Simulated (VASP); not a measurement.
RbCl, 2 atoms in the cell. It takes space group Pm-3m (No. 221, cubic). The conventional cell has a = 3.885 Å, b = 3.885 Å, c = 3.885 Å, α = 90.00°, β = 90.00°, γ = 90.00°. Rb (site symmetry m-3m) is surrounded by 8 Cl at 3.36 Å. Cl (site symmetry m-3m) is surrounded by 8 Rb at 3.36 Å. Measurements of this composition are mostly on another form, of space group No. 225.

| Quantity | Value |
| --- | --- |
| Program | VASP 6.6.1 |
| Task | single point |
| Functional | PBEsol |
| Potentials or basis | VASP PAW PBE potentials, release 64 (Rb_sv, Cl) |
| Cutoff | 520 eV |
| k mesh | 6 × 6 × 6 |
| Occupations | gaussian, width 0.05 eV |
| Spin | no spin polarisation |
| Dipole correction | no |
| Further INCAR settings | ALGO = Normal; EDIFF = 1e-06; NBANDS = 15 |

Potentials or basis: VASP PAW PBE potentials, release 64 (Rb_sv, Cl).

Command:

```console
$ cat potpaw_PBE.64/Rb_sv/POTCAR potpaw_PBE.64/Cl/POTCAR > POTCAR
$ mpirun -np 1 vasp_std > vasp.out
```

Hardware: 1 thread of Intel(R) Xeon(R) Platinum 8488C (Sapphire Rapids), on a shared host.

**Question.** Estimate the wall time of this run.

**Answer.** Run time: 9.9 s on 1 thread of Intel(R) Xeon(R) Platinum 8488C (Sapphire Rapids), with other jobs on the host, peak memory 0.16 GiB. Counts: scf iterations 13, k points 20.
